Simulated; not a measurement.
ZrPbO3 under changes of volume

One of the cells (14.912 Å³/atom); the others are scaled copies at fixed shape and fractional positions:

```
CELL_PARAMETERS angstrom
4.20893 0.00000 0.00000
0.00000 4.20893 0.00000
0.00000 0.00000 4.20893
ATOMIC_POSITIONS crystal
Pb 0.50000 0.50000 0.50000
Zr 0.00000 0.00000 0.00000
O 0.00000 0.50000 0.00000
O 0.00000 0.00000 0.50000
O 0.50000 0.00000 0.00000
```

The cell is a database's computed one.

- Program: an electronic-structure code
- Functional: LDA
- Potentials or basis: all-electron LAPW, scalar-relativistic
- Cutoff: 316 eV (chosen from the basis error)
- Basis error allowed: 0.002 eV/atom
- k mesh: 6 × 6 × 6
- Occupations: fermi-dirac, width 0.05 eV
- Spin: no spin polarisation

| volume (Å³/atom) | energy over the lowest point (meV/atom) | pressure (GPa) | gap on the mesh (eV) |
| --- | --- | --- | --- |
| 14.018 | 0.00 | -1.8 | 2.35 |
| 14.316 | 6.70 | -5.3 | 2.29 |
| 14.614 | 19.52 | -8.4 | 2.22 |
| 14.912 | 37.80 | -11.2 | 2.17 |
| 15.211 | 60.92 | -13.6 | 2.11 |
| 15.509 | 88.35 | -15.8 | 2.05 |
| 15.807 | ? | ? | ? |

Problem. What does the run at 15.807 Å³/atom give?

Solution. Energy over the lowest point 119.64 meV/atom; pressure -17.7 GPa; gap on the mesh 2.00 eV.

Worked out: A Birch-Murnaghan fit of order 3 (a polynomial in V^(-2/3)) to the other rows has its minimum at 13.87 Å³/atom, just outside them, with B0 = V·E''(V) = 182 GPa and B' = 4.5. It gives 119.56 meV/atom at 15.807 Å³/atom, against the run's 119.64, and -dE/dV = -17.7 GPa, against -17.7. A straight line through the other rows of the gap, of slope -2.95 eV per unit of ln V, extrapolates to 1.99 eV, against the run's 2.00.

Energies are extrapolated to zero smearing.

Caveats: spin-orbit coupling is left out, which as a rule narrows the gap of such compounds by several tenths of an eV.

A mesh can miss the band edges.

Timing: 7 timed runs behind this (LDA single point; inputs of 5 atoms) took 7.5 to 8 s of wall time each (median 7.6 s), on 4 threads of Intel Xeon Platinum 8259CL (Skylake/Cascade Lake). Launch command: `dft run input.yaml --threads 4 --pin off --max-ram 12288MiB --backend cpu --events-out ev --progress --plain --runs-dir out`. The hosts were shared with other jobs. The program was a development build.
